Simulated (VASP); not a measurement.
Crystal: MnPt.

```
CELL_PARAMETERS angstrom
2.83000 0.00000 0.00000
0.00000 2.83000 0.00000
0.00000 0.00000 3.66000
ATOMIC_POSITIONS crystal
Pt 0.50000 0.50000 0.50000
Mn 0.00000 0.00000 0.00000
```

* Program: VASP 6.6.1
* Task: single point
* Functional: PBEsol
* Potentials or basis: VASP PAW PBE potentials, release 64 (Pt, Mn_pv)
* Cutoff: 520 eV
* k mesh: 9 × 9 × 7
* Occupations: fermi-dirac, width 0.05 eV
* Spin: collinear spin, ferromagnetic start
* Starting moments: [0.0, 4.0] μB

On this cell: pressure -4.1 GPa; largest force under 0.003 eV/Å; net moment 4.15 μB per cell; site moments Pt +0.30; Mn +3.70 μB; band gap on the k mesh none (metal or under the smearing width).

The same run follows on a disturbed copy (atoms moved at random, drawn with an rms of 0.05 Å):

```xyz
2
Lattice="2.8300 0.0000 0.0000 0.0000 2.8300 0.0000 0.0000 0.0000 3.6600" Properties=species:S:1:pos:R:3 pbc="T T T"
Pt    1.4439    1.4354    1.8402
Mn    0.0088    0.0120   -0.0332
```

What does the disturbed cell give?

The energy (extrapolated to zero smearing) moves by +3.8 meV/atom; pressure -3.9 GPa; largest force 0.320 eV/Å; net moment 4.15 μB per cell; site moments Pt +0.30; Mn +3.70 μB; band gap on the k mesh none (metal or under the smearing width).

Forces in eV/Å, atoms in the order of the input:
```
Pt  -0.081 -0.033 -0.307
Mn   0.081  0.033  0.307
```

Stress tensor (GPa, compression positive):
```
-2.59  0.01  0.10
 0.01 -2.58  0.04
 0.10  0.04 -6.52
```

Caveats: the PAW data sets were made with another functional, which shifts forces and pressure a little.

Cost: of two timed runs behind this (PBEsol single point; inputs of 2 atoms), the shorter took 28 s of wall time and the longer 1.9 min, on one MPI rank of Intel Xeon 6975P-C (Granite Rapids). Launch command: `mpirun -np 1 vasp_std > vasp.out`. The hosts were shared with other jobs.
